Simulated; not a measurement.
Geometry optimisation: input, command and trajectory.

```yaml
crystal:
  lattice:
    - [3.1589510516, 0.0, 0.0]
    - [-1.5794755258, 2.73573186, 0.0]
    - [0.0, 0.0, 10.4083375605]
  atoms:
    - { symbol: In, position: [0.0, 0.0, 0.9965076159] }
    - { symbol: Ga, position: [0.6666666667, 0.3333333333, 0.2599294707] }
    - { symbol: Ga, position: [0.6666666667, 0.3333333333, 0.7377902038] }
    - { symbol: Ga, position: [0.0, 0.0, 0.49866839] }
    - { symbol: "N", position: [0.6666666667, 0.3333333333, 0.0807322305] }
    - { symbol: "N", position: [0.6666666667, 0.3333333333, 0.5561236373] }
    - { symbol: "N", position: [0.0, 0.0, 0.3170692149] }
    - { symbol: "N", position: [0.0, 0.0, 0.794980237] }
basis:
  ecutwfc: 420
kpoints:
  mp_grid: { grid: [12, 12, 4] }
hamiltonian:
  xc: pbesol
scf:
  occupations: { method: gaussian, width: 0.02 }
output:
  forces: true
  stress: true
  eigenvalues: true
relax:
  adjacent_minimum: "off"
  f_tol: 0.01
  max_steps: 30
  cell: { stress_tol: 0.1, fix: [volume] }
```

```bash
dft run input.yaml --threads 2 --pin off --max-ram 5120MiB --backend cpu --events-out ev --progress --plain --runs-dir out
```

Computed with DFT PBEsol, scalar-relativistic, plane waves, PAW.

The volume is held at 0.91 times that of the relaxed cell.

Of 4 frames 3 are shown, positions in Å and forces in eV/Å; the SCF threshold varies from step to step. Steps run on the plane waves of an earlier cell, with a Pulay correction in the pressure. The basis is chosen afresh for the last frame, the zero of the energies, and at times for earlier ones too; energy and pressure step there, also at an unchanged geometry.

```xyz
8
Lattice="3.1590 0.0000 0.0000 -1.5795 2.7357 0.0000 0.0000 0.0000 10.4083" Properties=species:S:1:pos:R:3:forces:R:3 pbc="T T T" step=1 free_energy_over_end_meV_per_atom=0.15 pressure_GPa=19.76
In    0.0000    0.0000   10.3720    0.0000    0.0000   -0.1900
Ga    1.5795    0.9119    2.7054    0.0000    0.0000    0.0511
Ga    1.5795    0.9119    7.6792    0.0000    0.0000    0.0468
Ga    0.0000    0.0000    5.1903    0.0000    0.0000    0.0405
N     1.5795    0.9119    0.8403    0.0000    0.0000    0.1279
N     1.5795    0.9119    5.7883    0.0000    0.0000   -0.0387
N     0.0000    0.0000    3.3002    0.0000    0.0000   -0.0439
N     0.0000    0.0000    8.2744    0.0000    0.0000    0.0065
8
Lattice="3.1575 0.0000 0.0000 -1.5787 2.7345 0.0000 0.0000 0.0000 10.4180" Properties=species:S:1:pos:R:3:forces:R:3 pbc="T T T" step=2 free_energy_over_end_meV_per_atom=0.01 pressure_GPa=19.65
In    0.0000    0.0000   10.3752    0.0000    0.0000   -0.0251
Ga    1.5787    0.9115    2.7107    0.0000    0.0000   -0.0015
Ga    1.5787    0.9115    7.6854    0.0000    0.0000    0.0094
Ga    0.0000    0.0000    5.1960    0.0000    0.0000    0.0098
N     1.5787    0.9115    0.8448    0.0000    0.0000    0.0326
N     1.5787    0.9115    5.7939    0.0000    0.0000   -0.0095
N     0.0000    0.0000    3.3051    0.0000    0.0000   -0.0145
N     0.0000    0.0000    8.2801    0.0000    0.0000   -0.0013
8
Lattice="3.1565 0.0000 0.0000 -1.5783 2.7336 0.0000 0.0000 0.0000 10.4245" Properties=species:S:1:pos:R:3:forces:R:3 pbc="T T T" step=4 free_energy_over_end_meV_per_atom=0.00 pressure_GPa=19.62
In    0.0000    0.0000   10.3806    0.0000    0.0000   -0.0037
Ga    1.5783    0.9112    2.7126    0.0000    0.0000   -0.0057
Ga    1.5783    0.9112    7.6896    0.0000    0.0000    0.0021
Ga    0.0000    0.0000    5.1988    0.0000    0.0000    0.0007
N     1.5783    0.9112    0.8469    0.0000    0.0000    0.0036
N     1.5783    0.9112    5.7976    0.0000    0.0000   -0.0001
N     0.0000    0.0000    3.3074    0.0000    0.0000    0.0000
N     0.0000    0.0000    8.2852    0.0000    0.0000    0.0031
```

The run took 67 s on 2 threads of Arm Neoverse V1, on a shared host, peak memory 0.51 GiB.